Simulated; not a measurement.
# SiGe: a listed cell, distorted in several ways

How do energy, forces, pressure and gap of SiGe change under swapped elements, distortions that keep the symmetry, other functionals? Each case is one self-consistent run.

Program: an electronic-structure code. Level of theory: DFT PBEsol, scalar-relativistic, plane waves, PAW. These are calculated values, not measurements.

## Step 1: The starting structure

It takes space group F-43m (No. 216, cubic). Conventional cell: a = 5.543 Å, b = 5.543 Å, c = 5.543 Å, α = 90.00°, β = 90.00°, γ = 90.00°. Si (site symmetry -43m) is surrounded by 4 Ge at 2.40 Å. Around Ge (site symmetry -43m) lie 4 Si at 2.40 Å.

Structure file:

```
CELL_PARAMETERS angstrom
0.00000 2.77146 2.77146
2.77146 0.00000 2.77146
2.77146 2.77146 0.00000
ATOMIC_POSITIONS crystal
Si 0.00000 0.00000 0.00000
Ge 0.75000 0.75000 0.75000
```

The structure comes from the Materials Project (structure only).

## Step 2: One element swapped: Si → Sn, first probe

What differs from the listed cell: Sn takes all sites of Si, and lengths are scaled by 1.073 as a first guess of the size; strain xx, yy, zz, yz, xz, xy = -0.1, -0.1, -0.1, +0.0, +0.0, +0.0 %.

Contents of input.yaml:

```yaml
crystal:
  lattice:
    - [0.0, 2.9705554352, 2.9705554352]
    - [2.9705554352, 0.0, 2.9705554352]
    - [2.9705554352, 2.9705554352, 0.0]
  atoms:
    - { symbol: Sn, position: [0.0, 0.0, 0.0] }
    - { symbol: Ge, position: [0.75, 0.75, 0.75] }
basis:
  ecutwfc: 420
kpoints:
  mp_grid: { grid: [6, 6, 6] }
hamiltonian:
  xc: pbesol
scf:
  occupations: { method: gaussian, width: 0.1 }
output:
  forces: true
  stress: true
  eigenvalues: true
```

On the command line:

```
> dft run input.yaml --threads 1 --pin off --max-ram 1331MiB --backend cpu --events-out ev --progress --plain --runs-dir out
```

The program printed:

```text
[... 31 lines left out ...]
SCF 1 converged in 6 iterations: F = -10203.071794 eV  dr2 = 3.26e-8
SCF converged after 6 iterations
Free energy (F): -10203.071794 eV
Harris-Foulkes:  -10203.071794 eV  (|F-HF|=2.18e-8)
Internal energy: -10203.070616 eV  (E = F + TS)
E sigma→0 (E₀):  -10203.071205 eV
Entropy (-TS):   -0.001178 eV (-0.589 meV/atom)
Fermi energy:    9.110973 eV
--- Per-component energies (eV) ---
  E_band       = -251.963434
  E_kinetic    = 301.620657
  E_local      = -3562.449840  (includes V_loc(G=0)·N_el)
  E_nonlocal   = 390.340892
  E_hartree    = 1726.301343
  E_xc         = -454.585350
  E_vxc        = -162.365309  (∫ρ·V_xc dr)
  E_paw        = -6046.497869  (= ΣΔE_a)
  E_vpaw       = -671.724124  (= ΣTr[D̂ρ^β])
  E_aug_tail   = 0.000440  (compensation charges beyond the density's cutoff)
  E_ewald      = -2559.003665
  E_core_change = 1.202776  (= ΣΔE_core)
  E_smearing   = -0.001178  (= −TS)
  E_closure    = 0.000000  (closes the sum)
  Σ components = -10203.071794   (vs F -10203.071794, Δ=0.00e0)
--- Forces (eV/Å), atoms counted from 1 ---
  atom   1  Sn    -0.00000000     0.00000000     0.00000000
  atom   2  Ge     0.00000000    -0.00000000     0.00000000
  max |Σ_I F_I| component: 5.55e-17 eV/Å
--- Stress (GPa, compression-positive) ---
        5.711654       0.000000      -0.000000
        0.000000       5.711654       0.000000
       -0.000000       0.000000       5.711654
  P = ⅓ Tr σ = 5.7117 GPa (57.117 kbar)
--- Band table (eV; the first three rows and the last of 16) ---
  k-point 0: bands = ["-15.6093", "-15.6093", "-15.6093", "-15.5850", "-15.5850", "-12.5765", "-12.5765", "-12.5765", "-12.5172", "-12.5172", "-3.1073", "8.9615", "9.0985", "9.0985", "9.0985", "11.4751", "11.4751", "11.4751"]
  k-point 1: bands = ["-15.6099", "-15.6099", "-15.6090", "-15.5838", "-15.5838", "-12.5790", "-12.5717", "-12.5717", "-12.5178", "-12.5178", "-2.7886", "6.0690", "8.5808", "8.5808", "9.8805", "12.1312", "12.1312", "12.8686"]
  k-point 2: bands = ["-15.6106", "-15.6106", "-15.6085", "-15.5819", "-15.5819", "-12.5840", "-12.5636", "-12.5636", "-12.5176", "-12.5176", "-1.9053", "3.2991", "7.9404", "7.9404", "9.4064", "12.6102", "12.6102", "15.1489"]
  k-point 15: bands = ["-15.6152", "-15.6117", "-15.6047", "-15.5816", "-15.5774", "-12.6020", "-12.5438", "-12.5437", "-12.5245", "-12.5180", "0.2454", "1.1610", "5.4257", "5.4838", "11.3294", "11.6937", "14.9658", "15.3074"]
```

Run time: 4 s. Hardware: 1 thread of an x86-64 CPU, shared host; peak memory 0.34 GiB.

## Step 3: One element swapped: Si → Sn

Edit input.yaml of step 2 so:

```diff
@@ -11,3 +11,3 @@
 kpoints:
-  mp_grid: { grid: [6, 6, 6] }
+  mp_grid: { grid: [12, 12, 12] }
 hamiltonian:
```

On the command line:

```
> dft run input.yaml --threads 1 --pin off --max-ram 1331MiB --backend cpu --events-out ev --progress --plain --runs-dir out
```

The program printed:

```text
Warning: RAYON_NUM_THREADS=1 ignored (pool sized by the plan → 1); use --threads N
Engine: dft, x86_64-unknown-linux-gnu
Pseudopotentials: kind: paw
Pseudopotential: Sn, paw, valence charge 14, recommended cutoff 420 eV (normal), Sn.paw
Pseudopotential: Ge, paw, valence charge 14, recommended cutoff 420 eV (normal), Ge.paw
Functional definition: PBEsol
  exchange = pbesol_x
  correlation = pbesol_c
Crystal: 2 atoms, lattice volume = 52.426 Å³
Basis set: ecut = 420 eV, 965 PW (Γ), exchange–correlation on 60×60×60 points (8 copies of the dense FFT grid, shifted against one another)
Bands: 18, of which v1, the nominal top of the filled ones, is band 14 counted from 1 (13 counted from 0)
Symmetry: 24 space group operations
Space group: F-43m (ITA 216), of the structure as read, at distance tolerance 3.7e-5 Å
k-points: 72 of 1728 (time reversal used)
Non-local potential: Sn, projectors of the file, l = 0: 2, l = 1: 2, l = 2: 2, l = 3: 2
Non-local potential: Ge, projectors of the file, l = 0: 2, l = 1: 2, l = 2: 3, l = 3: 1
PAW form: soft (Blöchl's): semilocal exchange-correlation on the pseudo side does not see the compensation charge
PAW frozen core: Sn, regenerated for the run's functional, and the local potential with it (the file was generated under x = pbe(κ = 0.804, μ = 0.2195149727645171), c = pbe(β = 0.06672455060314922))
PAW frozen core: Ge, regenerated for the run's functional, and the local potential with it (the file was generated under x = pbe(κ = 0.804, μ = 0.2195149727645171), c = pbe(β = 0.06672455060314922))
PAW one-centre angular grid: Sn, 590 points (default); XC on 64 Gauss nodes
PAW one-centre angular grid: Ge, 590 points (default); XC on 64 Gauss nodes
Initial density: superposition of atomic densities (neutral atoms: chi_scale 0, normalization atom), corrected by the library's trained network
Initial wavefunctions: pseudopotential atomic-orbital guess
Functional: x = pbesol(κ = 0.804, μ = 0.12345679012345678), c = pbesol(β = 0.046)
SCF iter   1: F=—  HF=-10203.115758 eV  |F-HF|=—  |Δ(HF+E_count)|=         —  Δρ=2.55e-3  dr2=2.76e-3  ethr=1.77e-3  ⟨swp⟩=6.0  Hψ=6420  notcnv=0
preconditioner: auto → none  [insulator: Δε(μ)=0.116 eV  Ē_g=21.896 eV  σ=0.100 eV  W_gap=0.50  n_scr=14 (ndim 8)  ℏωp=27.1 eV  f_vac=0.063  D(μ)=0.04/eV (n_scr^D=0)  ε∞_Penn≈2.5]
SCF iter   2: F=—  HF=-10203.113356 eV  |F-HF|=—  |Δ(HF+E_count)|=   2.40e-3  Δρ=1.09e-3  dr2=3.49e-4  ethr=9.84e-6  ⟨swp⟩=3.0  Hψ=2828  notcnv=0
SCF iter   3: F=—  HF=-10203.113450 eV  |F-HF|=—  |Δ(HF+E_count)|=   9.44e-5  Δρ=2.29e-4  dr2=2.21e-5  ethr=1.25e-6  ⟨swp⟩=2.0  Hψ=2305  notcnv=0
SCF iter   4: F=—  HF=-10203.113438 eV  |F-HF|=—  |Δ(HF+E_count)|=   1.27e-5  Δρ=1.34e-4  dr2=5.27e-6  ethr=7.88e-8  ⟨swp⟩=2.0  Hψ=2305  notcnv=0
SCF iter   5: F=—  HF=-10203.113437 eV  |F-HF|=—  |Δ(HF+E_count)|=   7.59e-7  Δρ=6.80e-5  dr2=1.36e-6  ethr=1.88e-8  ⟨swp⟩=2.0  Hψ=2305  notcnv=0
SCF iter   6: F=—  HF=-10203.113437 eV  |F-HF|=—  |Δ(HF+E_count)|=   4.56e-7  Δρ=2.08e-5  dr2=1.33e-7  ethr=4.85e-9  ⟨swp⟩=2.0  Hψ=2185  notcnv=0
SCF iter   7: F=-10203.113436 eV  HF=-10203.113436 eV  |F-HF|=7.13e-10  |Δ(HF+E_count)|=   6.08e-8  Δρ=1.31e-6  dr2=5.67e-10  ethr=3.57e-10  ⟨swp⟩=5.1  Hψ=4945  notcnv=0
SCF 1 converged in 7 iterations: F = -10203.113436 eV  dr2 = 5.67e-10
SCF converged after 7 iterations
Free energy (F): -10203.113436 eV
Harris-Foulkes:  -10203.113436 eV  (|F-HF|=7.13e-10)
Internal energy: -10203.113226 eV  (E = F + TS)
E sigma→0 (E₀):  -10203.113331 eV
Entropy (-TS):   -0.000210 eV (-0.105 meV/atom)
Fermi energy:    9.103103 eV
--- Per-component energies (eV) ---
  E_band       = -252.334039
  E_kinetic    = 301.497882
  E_local      = -3561.975063  (includes V_loc(G=0)·N_el)
  E_nonlocal   = 390.242548
  E_hartree    = 1725.846205
  E_xc         = -454.605993
  E_vxc        = -162.380160  (∫ρ·V_xc dr)
  E_paw        = -6046.318356  (= ΣΔE_a)
  E_vpaw       = -671.412597  (= ΣTr[D̂ρ^β])
  E_aug_tail   = 0.000440  (compensation charges beyond the density's cutoff)
  E_ewald      = -2559.003665
  E_core_change = 1.202776  (= ΣΔE_core)
  E_smearing   = -0.000210  (= −TS)
  E_closure    = -0.000000  (closes the sum)
  Σ components = -10203.113436   (vs F -10203.113436, Δ=0.00e0)
--- Forces (eV/Å), atoms counted from 1 ---
  atom   1  Sn    -0.00000000    -0.00000000     0.00000000
  atom   2  Ge     0.00000000    -0.00000000    -0.00000000
  max |Σ_I F_I| component: 6.48e-17 eV/Å
--- Stress (GPa, compression-positive) ---
        5.618098       0.000000       0.000000
        0.000000       5.618098       0.000000
        0.000000       0.000000       5.618098
  P = ⅓ Tr σ = 5.6181 GPa (56.181 kbar)
--- Band table (eV; the first three rows and the last of 72) ---
  k-point 0: bands = ["-15.6279", "-15.6279", "-15.6279", "-15.6036", "-15.6036", "-12.5844", "-12.5844", "-12.5844", "-12.5247", "-12.5247", "-3.1158", "8.9517", "9.0888", "9.0888", "9.0888", "11.4705", "11.4705", "11.4705"]
  k-point 1: bands = ["-15.6281", "-15.6281", "-15.6278", "-15.6032", "-15.6032", "-12.5851", "-12.5831", "-12.5831", "-12.5249", "-12.5249", "-3.0354", "7.5926", "8.9231", "8.9231", "9.8707", "11.6835", "11.6835", "11.8171"]
  k-point 2: bands = ["-15.6285", "-15.6285", "-15.6276", "-15.6024", "-15.6024", "-12.5869", "-12.5796", "-12.5796", "-12.5253", "-12.5253", "-2.7971", "6.0602", "8.5719", "8.5719", "9.8732", "12.1259", "12.1259", "12.8602"]
  k-point 71: bands = ["-15.6345", "-15.6306", "-15.6225", "-15.5992", "-15.5966", "-12.6068", "-12.5548", "-12.5528", "-12.5282", "-12.5282", "0.2576", "1.1811", "5.2523", "5.3175", "12.9984", "13.0518", "13.0562", "13.7286"]
```

Wall time 12 s (1 thread of an x86-64 CPU, shared host); peak memory 0.4 GiB.

## Step 4: A change within the space group

Against the listed cell: strain xx, yy, zz, yz, xz, xy = +3.6, +3.6, +3.6, +0.0, +0.0, +0.0 %.

Contents of input.yaml:

```yaml
crystal:
  lattice:
    - [0.0, 2.8714010855, 2.8714010855]
    - [2.8714010855, 0.0, 2.8714010855]
    - [2.8714010855, 2.8714010855, 0.0]
  atoms:
    - { symbol: Si, position: [0.0, 0.0, 0.0] }
    - { symbol: Ge, position: [0.75, 0.75, 0.75] }
basis:
  ecutwfc: 420
kpoints:
  mp_grid: { grid: [12, 12, 12] }
hamiltonian:
  xc: pbesol
scf:
  occupations: { method: gaussian, width: 0.05 }
output:
  forces: true
  stress: true
  eigenvalues: true
  populations: true
```

On the command line:

```
> dft run input.yaml --threads 1 --pin off --max-ram 1331MiB --backend cpu --events-out ev --progress --plain --runs-dir out
```

The program printed:

```text
Warning: RAYON_NUM_THREADS=1 ignored (pool sized by the plan → 1); use --threads N
[... 2 set-up lines as earlier in the session ...]
Pseudopotential: Si, paw, valence charge 4, recommended cutoff 420 eV (normal), Si.paw
[... 4 set-up lines as earlier in the session ...]
Crystal: 2 atoms, lattice volume = 47.349 Å³
Basis set: ecut = 420 eV, 941 PW (Γ), exchange–correlation on 60×60×60 points (8 copies of the dense FFT grid, shifted against one another)
Bands: 13, of which v1, the nominal top of the filled ones, is band 9 counted from 1 (8 counted from 0)
[... 1 set-up line as earlier in the session ...]
Space group: F-43m (ITA 216), of the structure as read, at distance tolerance 3.6e-5 Å
k-points: 72 of 1728 (time reversal used)
Non-local potential: Si, projectors of the file, l = 0: 2, l = 1: 2, l = 2: 2
[... 2 set-up lines as earlier in the session ...]
PAW frozen core: Si, regenerated for the run's functional, and the local potential with it (the file was generated under x = pbe(κ = 0.804, μ = 0.2195149727645171), c = pbe(β = 0.06672455060314922))
[... 1 set-up line as earlier in the session ...]
PAW one-centre angular grid: Si, 110 points (default); XC on 64 Gauss nodes
[... 4 set-up lines as earlier in the session ...]
SCF iter   1: F=—  HF=-4874.844953 eV  |F-HF|=—  |Δ(HF+E_count)|=         —  Δρ=3.42e-3  dr2=8.13e-3  ethr=1.77e-3  ⟨swp⟩=5.8  Hψ=5813  notcnv=0
preconditioner: auto → none  [insulator: Δε(μ)=0.451 eV  Ē_g=9.077 eV  σ=0.050 eV  W_gap=1.00  n_scr=14 (ndim 8)  ℏωp=15.3 eV  f_vac=0.017  D(μ)=0.00/eV (n_scr^D=0)  ε∞_Penn≈3.8]
SCF iter   2: F=—  HF=-4874.842937 eV  |F-HF|=—  |Δ(HF+E_count)|=   2.02e-3  Δρ=1.41e-3  dr2=1.07e-3  ethr=4.52e-5  ⟨swp⟩=1.4  Hψ=1560  notcnv=0
SCF iter   3: F=—  HF=-4874.842941 eV  |F-HF|=—  |Δ(HF+E_count)|=   3.79e-6  Δρ=3.81e-4  dr2=8.31e-5  ethr=5.93e-6  ⟨swp⟩=2.0  Hψ=1584  notcnv=0
SCF iter   4: F=—  HF=-4874.842889 eV  |F-HF|=—  |Δ(HF+E_count)|=   5.18e-5  Δρ=1.43e-4  dr2=7.34e-6  ethr=4.61e-7  ⟨swp⟩=2.0  Hψ=1582  notcnv=0
SCF iter   5: F=—  HF=-4874.842894 eV  |F-HF|=—  |Δ(HF+E_count)|=   4.55e-6  Δρ=4.64e-5  dr2=4.63e-7  ethr=4.08e-8  ⟨swp⟩=2.0  Hψ=1538  notcnv=0
SCF iter   6: F=-4874.842893 eV  HF=-4874.842893 eV  |F-HF|=8.42e-9  |Δ(HF+E_count)|=   4.24e-7  Δρ=6.93e-6  dr2=3.82e-8  ethr=5.56e-10  ⟨swp⟩=5.2  Hψ=4524  notcnv=0
SCF 1 converged in 6 iterations: F = -4874.842893 eV  dr2 = 3.82e-8
SCF converged after 6 iterations
Free energy (F): -4874.842893 eV
Harris-Foulkes:  -4874.842893 eV  (|F-HF|=8.42e-9)
Internal energy: -4874.842893 eV  (E = F + TS)
E sigma→0 (E₀):  -4874.842893 eV
Fermi energy:    6.422096 eV
--- Per-component energies (eV) ---
  E_band       = -172.007786
  E_kinetic    = 148.681059
  E_local      = -2724.598013  (includes V_loc(G=0)·N_el)
  E_nonlocal   = 445.433797
  E_hartree    = 1191.948094
  E_xc         = -128.143692
  E_vxc        = -109.614974  (∫ρ·V_xc dr)
  E_paw        = -2477.912506  (= ΣΔE_a)
  E_vpaw       = -315.813946  (= ΣTr[D̂ρ^β])
  E_aug_tail   = 0.000294  (compensation charges beyond the density's cutoff)
  E_ewald      = -1331.201423
  E_core_change = 0.949497  (= ΣΔE_core)
  E_smearing   = -0.000000  (= −TS)
  E_closure    = -0.000000  (closes the sum)
  Σ components = -4874.842893   (vs F -4874.842893, Δ=0.00e0)
--- Forces (eV/Å), atoms counted from 1 ---
  atom   1  Si    -0.00000000     0.00000000    -0.00000000
  atom   2  Ge     0.00000000    -0.00000000     0.00000000
  max |Σ_I F_I| component: 1.11e-16 eV/Å
--- Stress (GPa, compression-positive) ---
       -6.800045      -0.000000      -0.000000
       -0.000000      -6.800045       0.000000
       -0.000000       0.000000      -6.800045
  P = ⅓ Tr σ = -6.8000 GPa (-68.000 kbar)
--- Band table (eV; the first three rows and the last of 72) ---
  k-point 0: bands = ["-18.1114", "-18.1114", "-18.1114", "-18.0917", "-18.0917", "-5.5010", "6.1925", "6.1925", "6.1925", "6.7597", "8.6481", "8.6481", "8.6481"]
  k-point 1: bands = ["-18.1114", "-18.1112", "-18.1112", "-18.0916", "-18.0916", "-5.4215", "4.9728", "6.0540", "6.0540", "7.4444", "8.8418", "8.8418", "9.0198"]
  k-point 2: bands = ["-18.1114", "-18.1105", "-18.1105", "-18.0916", "-18.0916", "-5.1863", "3.4658", "5.7544", "5.7544", "7.4102", "9.2549", "9.2549", "10.2118"]
  k-point 71: bands = ["-18.1121", "-18.1077", "-18.1037", "-18.0930", "-18.0900", "-2.1862", "-1.2858", "2.6877", "2.7438", "10.1612", "10.5142", "10.6188", "10.6744"]
--- Löwdin populations: 2 sites ---
  site symbol       q [e]
     0     Si      3.8949
     1     Ge     14.0547
  spilling = 0.002803 (of n_electrons = 18.000000)
```

Wall time 11 s (1 thread of an x86-64 CPU, shared host); peak memory 0.37 GiB.

Site by site:

```tsv
atom	Löwdin electrons
Si1	3.89
Ge2	14.05
```

[end of part 1 of 2]
